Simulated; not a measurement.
## Stationary points along a deformation path in CsHgBr3

All numbers below come from DFT PBEsol, scalar-relativistic, plane waves, PAW. Cutoff 420 eV, Γ-centred 10×10×10 k-points, Gaussian smearing of 0.15 eV. Spin–orbit coupling is left out, which matters for the heavy elements here. No spin polarisation. Energies are free energies at this smearing, counted from the undisturbed cell; pressure is positive in compression.

Reference structure (as given, not relaxed at this level; it stands at -2.6 GPa, and it needn't be the usual structure):

```
Cs Hg Br
1.0
     5.77000    0.00000    0.00000
     0.00000    5.77000    0.00000
     0.00000    0.00000    5.77000
Cs Hg Br
1 1 3
Cartesian
  0.0000 0.0000 0.0000
  2.8850 2.8850 2.8850
  0.0000 2.8850 2.8850
  2.8850 0.0000 2.8850
  2.8850 2.8850 0.0000
```

At fixed volume and fractional coordinates, lengths along (0.577, 0.577, 0.577) are scaled against those across it; ρ is that ratio over its starting value. V = 38.420 Å³/atom. Δσ is the stress along the axis less the mean stress across it (compression positive).

| ρ | ΔE (meV/atom) | Δσ (GPa) | space group |
| --- | --- | --- | --- |
| 0.500 | 454.2 | 8.04 | R-3m |
| 0.600 | 255.0 | 5.89 | R-3m |
| 0.710 | 118.4 | 4.22 | R-3m |
| 0.850 | 27.2 | 2.08 | R-3m |
| 1.000 | 0.0 | 0.00 | Pm-3m |
| 1.200 | 36.4 | -2.57 | R-3m |
| 1.410 | 136.5 | -5.27 | R-3m |
| 1.700 | 340.9 | -8.01 | R-3m |
| 2.000 | 541.0 | -6.85 | R-3m |

**Question.** How does the stress give the slope of the energy, and where is the energy stationary?

**Answer.** Along the path d ln(length) is 2/3 d ln ρ on the axis and −1/3 d ln ρ across it, so dE/d ln ρ = −(2/3) V Δσ: the energy falls with ρ where Δσ is positive. Δσ vanishes or changes sign at ρ = 1.000 (Pm-3m), a minimum at 0.0 meV/atom. Pairs of stationary points between two samples would go unseen, and could change a minimum read from distant neighbours into a maximum. At ρ = 1.000 the cell is cubic, where symmetry alone makes the stress isotropic and the slope zero.

No gap shows at this level, though a semilocal functional can close a small gap that the real compound has; without a gap these slopes depend on the k mesh and the smearing.

Symmetry holds off the tilts and polar distortions that many cubic perovskites undergo.

Timing: 8 of the runs behind this (PBEsol single point; inputs of 5 atoms) needed 35 to 55 s of wall time each (median 42 s), on one thread of Arm Neoverse V1. Launch command: `dft run input.yaml --threads 1 --pin off --max-ram 2560MiB --backend cpu --events-out ev --progress --plain --runs-dir out`. The hosts were shared with other jobs. The program was a development build.
